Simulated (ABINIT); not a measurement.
Sr3SnO:

```
Sn Sr O
1.0
     5.12000    0.00000    0.00000
     0.00000    5.12000    0.00000
     0.00000    0.00000    5.12000
Sn Sr O
1 3 1
Direct
  0.00000 0.00000 0.00000
  0.50000 0.50000 0.00000
  0.50000 0.00000 0.50000
  0.00000 0.50000 0.50000
  0.50000 0.50000 0.50000
```

Base run:

```yaml
Program: ABINIT 10.8.3 (patched build)
Functional: revPBE
Potentials_or_basis: JTH PAW PBE v2.0 sp
Cutoff: 626 eV
k_mesh: 5 × 5 × 5
Occupations: fermi-dirac, width 0.05 eV
Spin: no spin polarisation
```

Its results: band gap on the k mesh none (metal or under the smearing width); pressure 2.7 GPa.

Q: After a change of settings the same cell gave: band gap on the k mesh none (metal or under the smearing width); pressure -0.8 GPa. Which change was it?
A. functional from revPBE to WC
B. functional from revPBE to PBE; potentials or basis from JTH PAW PBE v2.0 sp to JTH PAW PBE v2.0; valence electrons from 40 to 50
C. functional from revPBE to HCTH407; potentials or basis from JTH PAW PBE v2.0 sp to JTH PAW PBE v2.0; valence electrons from 40 to 50
D. functional from revPBE to LDA-PZ; potentials or basis from JTH PAW PBE v2.0 sp to JTH PAW LDA v2.0 sp

A: A.

WC binds more tightly than revPBE, so the same cell stands under less pressure.

Caveats: the PAW data sets were made with another functional, which shifts forces and pressure a little; spin-orbit coupling is left out, which moves the levels of the heavy elements; this set keeps more shells in the core, which shifts pressures and gaps.

Run times: 8 timed runs behind this (inputs of 5 atoms) took 2.6 to 9.2 min of wall time each (median 3 min), on one thread of Arm Neoverse V1. Of these: LDA band structure, 2.6 min; LDA-PZ band structure, 2.6 min; WC band structure, 2.9 min; revPBE band structure (2 runs), 3.1 to 6 min each; PBE band structure, 7.8 min; HCTH407 band structure, 9.2 min. Each time covers all that its run computed. The hosts were shared with other jobs, which can slow a run.
